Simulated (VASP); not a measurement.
# MoSe₂: options of its dispersion term

MoSe₂, P6_3/mmc (no. 194), 6 atoms in the cell. PBE with TS with self-consistent screening; PAW potentials Mo_sv, Se (PBE set). VASP 6.6.1.

Wanted: energy within 2 meV/atom; pressure within 0.1 GPa.

POSCAR:
```
MoSe2
1.0
    3.2880000000      0.0000000000      0.0000000000
   -1.6440000000      2.8474915276      0.0000000000
    0.0000000000      0.0000000000     12.9000000000
Mo Se
2 4
Direct
    0.6666666667      0.3333333333      0.7500000000
    0.3333333333      0.6666666667      0.2500000000
    0.6666666667      0.3333333333      0.3750000000
    0.3333333333      0.6666666667      0.8750000000
    0.6666666667      0.3333333333      0.1250000000
    0.3333333333      0.6666666667      0.6250000000
```

## Self-consistent screening

| Self-consistent screening | Energy less reference (meV/atom) | Pressure (GPa) | SCF iterations | Time (s) |
|---|---|---|---|---|
| default | 0.0 | 5.64 | 15 | 43 |
| SCSRAD = 30 | 0.5 | 5.68 | 15 | 37 |
| SCSRAD = 60 | 0.1 | 5.65 | 15 | 37 |
| LSCALER0 = F | 182.1 | 8.11 | 15 | 52 |

Chosen: default; no other choice that stays within half of the tolerance saves 30 % of the time.

## The input

INCAR:
```
SYSTEM = MoSe2
  PREC = Accurate
  ENCUT = 520
  EDIFF = 1E-7
  ISMEAR = 0
  SIGMA = 0.02
  LREAL = .False.
  LASPH = .True.
  ALGO = Normal
  NELM = 100
  ISIF = 2
  LWAVE = .False.
  LCHARG = .False.
  IVDW = 2
  LVDWSCS = .True.
```

KPOINTS:
```
k-points
0
Gamma
  7 7 2
```

Commands:
```
cat potpaw_PBE.64/Mo_sv/POTCAR potpaw_PBE.64/Se/POTCAR > POTCAR
mpirun -np 1 vasp_std > vasp.out
```

Limits: the k mesh, the cutoff and the smearing weren't tested, and some of these options change the model, not its accuracy.

The chosen input took VASP 6.6.1 43 s on 1 core (Intel Xeon 6975P-C (Granite Rapids)), a shared host.
